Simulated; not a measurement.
Crystal: HBr.

```
Br H
1.0
     3.35378    0.00000    0.00000
     1.67689    4.03882    0.00000
     1.67689    0.00000    4.25440
Br H
1 1
Direct
  0.49296 0.99728 0.01125
  0.98347 0.00126 0.00347
```

The cell comes from a database or a generator and needn't be the stable form of this composition.

The cell isn't the ideal one: the cell as VASP's run set it.

Base run:

- Program: unnamed code
- Functional: LDA
- Potentials or basis: all-electron LAPW, scalar-relativistic
- Cutoff: 392 eV (chosen from the basis error)
- Basis error allowed: 0.001 eV/atom
- k mesh: 9 × 7 × 6
- Occupations: gaussian, width 0.02 eV
- Spin: no spin polarisation

Its results: band gap on the k mesh 1.64 eV, indirect (least direct gap 2.01 eV); pressure -0.8 GPa; largest force 0.558 eV/Å.

**Question.** The run is repeated on the same cell with these changes: functional from LDA to RPBE; occupations from gaussian, width 0.02 eV to gaussian, width 0.1 eV. What comes out?

**Answer.** Band gap on the k mesh 1.54 eV, indirect (least direct gap 1.89 eV); pressure 0.9 GPa; largest force 0.724 eV/Å.

Caveats: an odd mesh through Γ misses points on the zone boundary, where band edges often lie.

Wall times with 2 atoms in the input: LDA single point, 99 s; RPBE single point, 1.9 min. They ran on one thread of Intel Xeon at 2.7 GHz. The times give a sense of scale, and aren't a controlled comparison. The hosts were shared, so the times are rough. The unnamed code was a development build.
